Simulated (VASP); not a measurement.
# SiO2 (P3_221) in VASP: further runs, part 3 of 3

VASP 6.6.1. Earlier steps stand in the parts before.

## Step 6: Dielectric tensor, LDA

Contents of INCAR:

```
ALGO = Fast
EDIFF = 1E-8
ENCUT = 520
ISIF = 2
ISMEAR = 0
KPAR = 4
LASPH = True
LCHARG = False
LEPSILON = True
LREAL = False
LWAVE = False
NELM = 100
PREC = Accurate
SIGMA = 0.02
```

Contents of KPOINTS:

```
k-points
0
Gamma
  6 6 6
```

Contents of POSCAR:

```
SiO2
1.0
    4.9165578074      0.0000000000      0.0000000000
   -2.4582789037      4.2578639604      0.0000000000
    0.0000000000      0.0000000000      5.4316252501
Si O
3 6
Direct
    0.4687982300      0.0000000000      0.6666666667
    0.5312017700      0.5312017700      0.0000000000
    0.0000000000      0.4687982300      0.3333333333
    0.7314397900      0.1445383600      0.4521804000
    0.8554616400      0.5869014300      0.1188470667
    0.4130985700      0.2685602100      0.7855137333
    0.2685602100      0.4130985700      0.2144862667
    0.5869014300      0.8554616400      0.8811529333
    0.1445383600      0.7314397900      0.5478196000
```

Potentials or basis: VASP PAW LDA potentials, release 64 (Si, O).

The run is started by

```
> cat potpaw_LDA.64/Si/POTCAR potpaw_LDA.64/O/POTCAR > POTCAR
> mpirun -np 4 vasp_std > vasp.out
```

OUTCAR:

```text
EDIFF = 1E-8
   ENCUT = 520
   ISIF = 2
   ISMEAR = 0
   LASPH = True
   LEPSILON = True
   LREAL = False
   NELM = 100
   PREC = Accurate

 ion  position               nearest neighbor table
   1  0.469  0.000  0.667-   6 1.61   9 1.61   8 1.62   4 1.62   2 3.06   2 3.06   3 3.06   3 3.06

   2  0.531  0.531  0.000-   5 1.61   8 1.61   7 1.62   6 1.62   3 3.06   3 3.06   1 3.06   1 3.06

   3  0.000  0.469  0.333-   7 1.61   4 1.61   5 1.62   9 1.62   2 3.06   2 3.06   1 3.06   1 3.06

   4  0.731  0.145  0.452-   3 1.61   1 1.62
   5  0.855  0.587  0.119-   2 1.61   3 1.62
   6  0.413  0.269  0.786-   1 1.61   2 1.62
   7  0.269  0.413  0.214-   3 1.61   2 1.62
   8  0.587  0.855  0.881-   2 1.61   1 1.62
   9  0.145  0.731  0.548-   1 1.61   3 1.62

  LATTYP: Found a hexagonal cell.
 ALAT       =     4.9165578074
 C/A-ratio  =     1.1047617994

  Lattice vectors:

 A1 = (   4.9165578074,   0.0000000000,   0.0000000000)
 A2 = (  -2.4582789037,   4.2578639604,   0.0000000000)
 A3 = (   0.0000000000,   0.0000000000,   5.4316252501)

Analysis of symmetry for initial positions (statically):
=====================================================================
 Subroutine PRICEL returns:
 Original cell was already a primitive cell.

 Routine SETGRP: Setting up the symmetry group for a
 hexagonal supercell.

[... 1032 lines left out ...]
 -----------------------------------------------------------------------------
     0.00002 -0.00000  0.00000
     0.00000  0.00002  0.00000
    -0.00000  0.00000  0.00002

 MACROSCOPIC STATIC DIELECTRIC TENSOR (including local field effects in DFT)
 ------------------------------------------------------
           2.477962     0.000000    -0.000000
           0.000000     2.477962    -0.000000
          -0.000000     0.000000     2.512498
 ------------------------------------------------------

 PIEZOELECTRIC TENSOR (including local field effects)  for field in x, y, z        (e  Angst)
          XX          YY          ZZ          XY          YZ          ZX
  --------------------------------------------------------------------------------
  x    -1.05470     1.05470     0.00000     0.00000    -0.49315     0.00000
  y     0.00000    -0.00000     0.00000     1.05470    -0.00000     0.49315
  z     0.00000     0.00000     0.00000     0.00000     0.00000     0.00000

 PIEZOELECTRIC TENSOR (including local field effects)  for field in x, y, z        (C/m^2)
          XX          YY          ZZ          XY          YZ          ZX
  --------------------------------------------------------------------------------
  x    -0.14861     0.14861     0.00000     0.00000    -0.06949     0.00000
  y     0.00000    -0.00000     0.00000     0.14861    -0.00000     0.06949
  z     0.00000     0.00000     0.00000     0.00000     0.00000     0.00000

 BORN EFFECTIVE CHARGES (including local field effects) (in |e|, cummulative output)
 ---------------------------------------------------------------------------------
 ion    1
    1     2.98722     0.00000     0.00000
    2     0.00000     3.64011    -0.28944
    3    -0.00000     0.25248     3.44149
 ion    2
    1     3.47689    -0.28271    -0.25066
    2    -0.28271     3.15045     0.14472
    3     0.21865    -0.12624     3.44149
 ion    3
    1     3.47689     0.28271     0.25066
    2     0.28271     3.15045     0.14472
    3    -0.21865    -0.12624     3.44149
 ion    4
    1    -1.41227    -0.50936     0.44175
    2    -0.56323    -1.90140     0.63691
    3     0.50483     0.60205    -1.72074
 ion    5
[... 4 lines left out ...]
    1    -1.31467     0.50688     0.33070
    2     0.45301    -1.99900    -0.70102
    3     0.26898    -0.73822    -1.72074
 ion    7
    1    -2.24356    -0.08328     0.77245
    2    -0.02941    -1.07011     0.06412
    3     0.77381     0.13617    -1.72074
 ion    8
    1    -1.41227     0.50936    -0.44175
    2     0.56323    -1.90140     0.63691
    3    -0.50483     0.60205    -1.72074
 ion    9
    1    -1.31467    -0.50688    -0.33070
    2    -0.45301    -1.99900    -0.70102
    3    -0.26898    -0.73822    -1.72074
```

It took 6.6 min on 4 MPI ranks of Intel Xeon Platinum 8259CL at 2.50GHz (Skylake/Cascade Lake), shared host; peak memory 0.79 GiB.

What came out:

- Band gap on the k mesh: 5.71 eV, indirect (least direct gap 6.03 eV)
- Electronic dielectric tensor (diagonal): 2.48, 2.48, 2.51
- Born charges (mean of the diagonal): Si +3.36; O -1.68 e

Electronic dielectric tensor:
```
2.48 0.00 0.00
0.00 2.48 0.00
0.00 0.00 2.51
```

Born effective charge tensors (e):
atom 1, Si
```
 2.99  0.00  0.00
 0.00  3.64 -0.29
 0.00  0.25  3.44
```
atom 2, Si
```
 3.48 -0.28 -0.25
-0.28  3.15  0.14
 0.22 -0.13  3.44
```
atom 3, Si
```
 3.48  0.28  0.25
 0.28  3.15  0.14
-0.22 -0.13  3.44
```
atom 4, O
```
-1.41 -0.51  0.44
-0.56 -1.90  0.64
 0.50  0.60 -1.72
```
atom 5, O
```
-2.24  0.08 -0.77
 0.03 -1.07  0.06
-0.77  0.14 -1.72
```
atom 6, O
```
-1.31  0.51  0.33
 0.45 -2.00 -0.70
 0.27 -0.74 -1.72
```
atom 7, O
```
-2.24 -0.08  0.77
-0.03 -1.07  0.06
 0.77  0.14 -1.72
```
atom 8, O
```
-1.41  0.51 -0.44
 0.56 -1.90  0.64
-0.50  0.60 -1.72
```
atom 9, O
```
-1.31 -0.51 -0.33
-0.45 -2.00 -0.70
-0.27 -0.74 -1.72
```

## Step 7: Summary

```csv
task,level,potentials or basis,ladder,gap on the mesh (eV),pressure (GPa),largest force (eV/Å)
band structure,LDA,"VASP PAW LDA potentials, release 64 (Si, O)",gaps,5.71,-1.3,0.03
band structure,PBE,"VASP PAW PBE potentials, release 64 (Si, O)",gaps,5.95,5.7,0.28
band structure,r2SCAN,"VASP PAW PBE potentials, release 64 (Si, O)",gaps,6.60,0.3,0.02
band structure,TB-mBJ,"VASP PAW PBE potentials, release 64 (Si, O)",gaps,8.56,-,-
dielectric tensor,LDA,"VASP PAW LDA potentials, release 64 (Si, O)",free,5.71,-,-
```

Alike in all rows: no spin polarisation; cell as given; k mesh 6 × 6 × 6; cutoff (eV) 520; smearing gaussian 0.02 eV.

Caveats: the PAW data sets were made with another functional, which shifts forces and pressure a little (some runs).

Total energies depend on the potentials used, so only differences within one code and one set of settings carry meaning.
